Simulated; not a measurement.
The system is TiSe2.

```
Se Ti
1.0
     3.53600    0.00000    0.00000
    -1.76800    3.06227    0.00000
     0.00000    0.00000    6.00400
Se Ti
2 1
Cartesian
  1.7680 1.0208 4.4718
  0.0000 2.0415 1.5322
  0.0000 0.0000 0.0000
```

Base run:

```yaml
Program: an electronic-structure code
Functional: LDA
Potentials_or_basis: built-in PAW
Cutoff: "420 eV (not typed: the program's choice for these potentials)"
k_mesh: 7 × 7 × 4
Occupations: fermi-dirac, width 0.05 eV
Spin: spin-orbit coupling, no magnetisation
```

Its results: band gap on the k mesh none (metal or under the smearing width); pressure -4.8 GPa; largest force 0.275 eV/Å.

After a change of settings the same cell gave: band gap on the k mesh none (metal or under the smearing width); pressure 0.9 GPa; largest force 0.151 eV/Å. Which change was it?
A. k mesh from 7 × 7 × 4 to 9 × 9 × 5; spin from spin-orbit coupling, no magnetisation to no spin polarisation; potential files from those of the base run to others of the same set
B. functional from LDA to r2SCAN; cutoff from 420 eV (not typed: the program's choice for these potentials) to 500 eV (not typed: the program's choice for these potentials)
C. functional from LDA to PBEsol

B.

Caveats: the PAW data sets come from PBE, with cores solved anew for the run's functional, which leaves a small shift of forces and pressure.

Runs at the PBE level aren't shown here.

Wall times with 3 atoms in the input: LDA band structure, 20 s; PBEsol band structure with spin-orbit coupling, 94 s; LDA band structure with spin-orbit coupling, 1.9 min; r2SCAN band structure with spin-orbit coupling, 2.3 min. They ran on 2 threads of Intel Xeon at 2.5 GHz (Skylake/Cascade Lake). Each time covers all that its run computed. The hosts were shared with other jobs. The program was a development build.
